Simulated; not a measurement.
## Ba-137 nuclear quadrupole resonance in BaSeO4

Cell: a measured structure from the Crystallography Open Database (COD), its atoms then relaxed with PBE in this cell.

Space group Pnma (No. 62); a = 8.9930, b = 5.6750, c = 7.3490 Å.

| site | Wyckoff | site symmetry | x | y | z |
| --- | --- | --- | --- | --- | --- |
| Ba | 4c | .m. | 0.1813 | 0.2500 | 0.1591 |
| Se | 4c | .m. | 0.0653 | 0.2500 | 0.6849 |
| O9 | 4c | .m. | 0.9000 | 0.2500 | 0.5870 |
| O13 | 4c | .m. | 0.2060 | 0.2500 | 0.5384 |
| O17 | 8d | 1 | 0.0809 | 0.0127 | 0.8182 |

One atom of each set is listed.

Method: Kohn–Sham DFT, PBE, plane waves and PAW, scalar-relativistic, 420 eV cutoff, Γ-centred 3×4×3 k-points, Fermi–Dirac smearing 0.02 eV.

Ba-137: I = 3/2, Q = 236.0 mb (year-2017 value). Static lattice, zero field.

(1) At which frequencies do the Ba-137 NQR lines lie?

(2) And for Ba-135 (I = 3/2, Q = 153.0 mb) on Ba?

Answers

(1) For I = 3/2 there is one line, ν = (|C_Q|/2)(1 + η²/3)^½.

```csv
site,atoms,V_zz (10²¹ V/m²),C_Q (MHz),η,line frequencies (MHz)
Ba,4,6.94,39.6,0.97,22.7
```

(2) C_Q scales with Q to 25.7 MHz, with lines at 14.7 MHz.

Without spin–orbit coupling (the program notes it for Ba) the gradients can shift by some per cent, and by up to a factor of two, as the program warns.

The relaxation (8 steps) took 3.4 min of wall time (3.4 min of CPU time) and 0.92 GiB at its peak, on 1 thread of Arm Neoverse V2 (aarch64; 8 cores open to the job, memory cap 3.0 GiB, no GPU), a shared host with a load of 0.3 a core.
